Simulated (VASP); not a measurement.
# Settings for LiBr: equation of state

LiBr, Fm-3m (no. 225), 2 atoms in the cell. PBE; PAW potentials Br_GW, Li_GW (PBE set). VASP 6.6.1.

Wanted: equilibrium volume within 0.125 %; bulk modulus within 1 %.

What the run is for: choice of potentials; Volumes (times the given one): 0.91, 0.94, 0.97, 1, 1.03, 1.06, 1.09.

## Potentials and cutoff

| Potentials and cutoff | Equilibrium volume (Å³/atom) | Bulk modulus (GPa) | Time (s) |
|---|---|---|---|
| Br_GW Li_sv_GW, ENCUT 700 | 20.91 | 25.65 | 105 |
| Br Li_sv, ENCUT 800 | 20.91 | 25.71 | 109 |
| Br_GW Li_GW, ENCUT 450 | 20.94 | 25.82 | 60 |
| Br Li, ENCUT 450 | 20.95 | 25.8 | 53 |

Chosen: Br_GW Li_GW, ENCUT 450, the fastest of those that stay within the tolerance.

## All choices together

| Input | Equilibrium volume (Å³/atom) | Bulk modulus (GPa) | Time (s) |
|---|---|---|---|
| chosen settings | 20.94 | 25.82 | 60 |
| reference settings throughout | 20.91 | 25.65 | 105 |

The tolerance is met.

## The input

INCAR:
```
GGA      = PE             # functional
ISMEAR   = 0              # smearing method
SIGMA    = 0.03           # smearing width, eV
LWAVE    = F              # write WAVECAR
LCHARG   = F              # write CHGCAR
ISIF     = 2              # what is computed and relaxed
NSW      = 0              # ionic steps
ENCUT    = 450            # plane-wave cutoff, eV
PREC     = Accurate       # precision mode
LASPH    = T              # aspherical terms in the spheres
LREAL    = F              # projectors in reciprocal space
ALGO     = Normal         # electronic algorithm
EDIFF    = 1E-7           # SCF threshold, eV
NELM     = 120            # most SCF steps
GGA_COMPAT= F            
EFERMI   = MIDGAP        
```

KPOINTS:
```
k-points
0
Gamma
  7 7 7
```

POSCAR.step1:
```
LiBr
1.0
    0.0000000000      2.6655231818      2.6655231818
    2.6655231818      0.0000000000      2.6655231818
    2.6655231818      2.6655231818      0.0000000000
Br Li
1 1
Direct
    0.5000000000      0.5000000000      0.5000000000
    0.0000000000      0.0000000000      0.0000000000
```

POSCAR.step2:
```
LiBr
1.0
    0.0000000000      2.6944985299      2.6944985299
    2.6944985299      0.0000000000      2.6944985299
    2.6944985299      2.6944985299      0.0000000000
Br Li
1 1
Direct
    0.5000000000      0.5000000000      0.5000000000
    0.0000000000      0.0000000000      0.0000000000
```

POSCAR.step3:
```
LiBr
1.0
    0.0000000000      2.7228637568      2.7228637568
    2.7228637568      0.0000000000      2.7228637568
    2.7228637568      2.7228637568      0.0000000000
Br Li
1 1
Direct
    0.5000000000      0.5000000000      0.5000000000
    0.0000000000      0.0000000000      0.0000000000
```

POSCAR.step4:
```
LiBr
1.0
    0.0000000000      2.7506500000      2.7506500000
    2.7506500000      0.0000000000      2.7506500000
    2.7506500000      2.7506500000      0.0000000000
Br Li
1 1
Direct
    0.5000000000      0.5000000000      0.5000000000
    0.0000000000      0.0000000000      0.0000000000
```

POSCAR.step5:
```
LiBr
1.0
    0.0000000000      2.7778859297      2.7778859297
    2.7778859297      0.0000000000      2.7778859297
    2.7778859297      2.7778859297      0.0000000000
Br Li
1 1
Direct
    0.5000000000      0.5000000000      0.5000000000
    0.0000000000      0.0000000000      0.0000000000
```

POSCAR.step6:
```
LiBr
1.0
    0.0000000000      2.8045980100      2.8045980100
    2.8045980100      0.0000000000      2.8045980100
    2.8045980100      2.8045980100      0.0000000000
Br Li
1 1
Direct
    0.5000000000      0.5000000000      0.5000000000
    0.0000000000      0.0000000000      0.0000000000
```

POSCAR.step7:
```
LiBr
1.0
    0.0000000000      2.8308107257      2.8308107257
    2.8308107257      0.0000000000      2.8308107257
    2.8308107257      2.8308107257      0.0000000000
Br Li
1 1
Direct
    0.5000000000      0.5000000000      0.5000000000
    0.0000000000      0.0000000000      0.0000000000
```

Commands (each step's output is kept before the next begins):
```
cat potpaw_PBE.64/Br_GW/POTCAR potpaw_PBE.64/Li_GW/POTCAR > POTCAR
cp POSCAR.step1 POSCAR
mpirun -np 1 vasp_std > vasp.out
cp POSCAR.step2 POSCAR
mpirun -np 1 vasp_std > vasp.out
cp POSCAR.step3 POSCAR
mpirun -np 1 vasp_std > vasp.out
cp POSCAR.step4 POSCAR
mpirun -np 1 vasp_std > vasp.out
cp POSCAR.step5 POSCAR
mpirun -np 1 vasp_std > vasp.out
cp POSCAR.step6 POSCAR
mpirun -np 1 vasp_std > vasp.out
cp POSCAR.step7 POSCAR
mpirun -np 1 vasp_std > vasp.out
```

Limits: Total energies under different potentials can't be compared; the cell and the gap can.

The chosen input took VASP 6.6.1 60 s on 1 core (Intel Xeon Platinum 8259CL @ 2.50GHz (Skylake/Cascade Lake)), a shared host.
